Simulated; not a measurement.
Runs of the program on HfS2. The structure is trigonal, space group P-3m1 (No. 164). Conventional cell: a = 3.640 Å, b = 3.640 Å, c = 6.056 Å, α = 90.00°, β = 90.00°, γ = 120.00°. Hf (site symmetry -3m) is surrounded by 6 S at 2.54 Å. Around S (site symmetry 3m) lie 3 Hf at 2.54 Å. The cell is a database's computed one.

```csv
level,cutoff (eV),gap on the mesh (eV),pressure (GPa),largest force (eV/Å)
HSE03,420,1.91,1.4,(b)
r2SCANh,500,(c),0.9,(d)
PBEsol0,420,2.71,(a),0.12
PBE0,420,2.80,1.3,0.04
```

Alike in all rows: task band structure; potentials or basis built-in PAW; no spin polarisation; cell as given; k mesh 4 × 4 × 3; smearing fermi-dirac 0.05 eV; the mesh is coarse, so values aren't converged.

Estimate the missing entries.

(a) -1.1; (b) 0.05; (c) 2.16; (d) 0.03.

Caveats: all runs use coarse meshes; the k mesh misses the band edges, so the gap on the mesh is wider than the one along the path; spin-orbit coupling is left out, which moves the levels of the heavy elements; the PAW data sets come from PBE, with cores solved anew for the run's functional, which leaves a small shift of forces and pressure; the thresholds are loose for stress; this functional lacks dispersion, which binds the layers, so the pressure and a relaxed spacing across them are unreliable (some runs).

A k mesh can miss the band edges, and the runs leave out spin-orbit coupling on Hf.

Wall time of the runs with 3 atoms in the input: HSE03 band structure, 6.8 min; PBEsol0 band structure, 7.3 min; r2SCANh band structure, 7.8 min; PBE0 band structure, 8.4 min. They ran on 2 threads of Intel Xeon at 2.5 GHz (Skylake/Cascade Lake). This isn't a like-for-like benchmark. The hosts were shared, so the times are rough. The program was a development build.
